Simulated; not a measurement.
## Perturbing Te₂W

Base: an entry of the Crystallography Open Database (COD), ions relaxed with PBE at fixed cell.

```
CELL_PARAMETERS angstrom
3.49600 0.00000 0.00000
0.00000 6.28200 0.00000
0.00000 0.00000 14.07000
ATOMIC_POSITIONS crystal
Te 0.50000 0.70325 0.90379
Te 0.00000 0.29675 0.40379
Te 0.00000 0.64630 0.65652
Te 0.50000 0.35370 0.15652
Te 0.50000 0.15061 0.61085
Te 0.00000 0.84939 0.11085
Te 0.00000 0.19688 0.85826
Te 0.50000 0.80312 0.35826
W 0.00000 0.45387 0.01516
W 0.50000 0.54613 0.51516
W 0.50000 0.09866 0.99962
W 0.00000 0.90134 0.49962
```

Atom numbers follow the list; atoms alike are taken as one site, whose name carries the number of the first.

All values are calculated (DFT, PBE, plane waves and PAW, scalar-relativistic, 420 eV cutoff, Γ-centred 12×7×3 k-points, Fermi–Dirac smearing 0.05 eV), not measured.

Problem. Variant: z compressed by 2 %, ions relaxed. What happens to the gradients (10²¹ V/m²)?

Solution. 

| site | atoms | V_zz base | η base | V_zz variant | η variant |
| --- | --- | --- | --- | --- | --- |
| Te1 | 1, 2 | -21.5 | 0.94 | 19.34 | 1.00 |
| Te3 | 3, 4 | 11.06 | 0.99 | 10.45 | 0.97 |
| Te5 | 5, 6 | -21.8 | 0.94 | -19.68 | 0.99 |
| Te7 | 7, 8 | 11.33 | 0.83 | 10.85 | 0.75 |
| W9 | 9, 10 | -16.39 | 0.75 | -15.97 | 0.74 |
| W11 | 11, 12 | -16.81 | 0.76 | -16.49 | 0.75 |

The largest change of V_zz along a kept axis is on Te5, from -21.8 to -19.68. In per cent, |V_zz| changes by -10 to -4 on Te, -3 to -2 on W (all sites that start above 2, bar those whose gradient vanishes or changes sign or whose main axis turns by over 40°). On Te1 the largest principal value lies along another axis in the second run, so the two V_zz can't be compared directly.

The run finds no gap above 0.1 eV (a metal, or nearly one), so the gradients can move by 10 % or more with the k-mesh. Without spin–orbit coupling the gradients at and beside Te and W can be off by some per cent, at some sites by more.

Cost: of two timed runs behind this (inputs of 12 atoms), the shorter took 93 s of wall time and the longer 2.2 min, on 4 threads of Intel Xeon Platinum 8375C (Ice Lake). Launch command: `dft run input.yaml --threads 4 --pin off --max-ram 8192MiB --backend cpu --events-out ev --progress --plain --runs-dir out`. The hosts were shared with other jobs. The program was a development build.
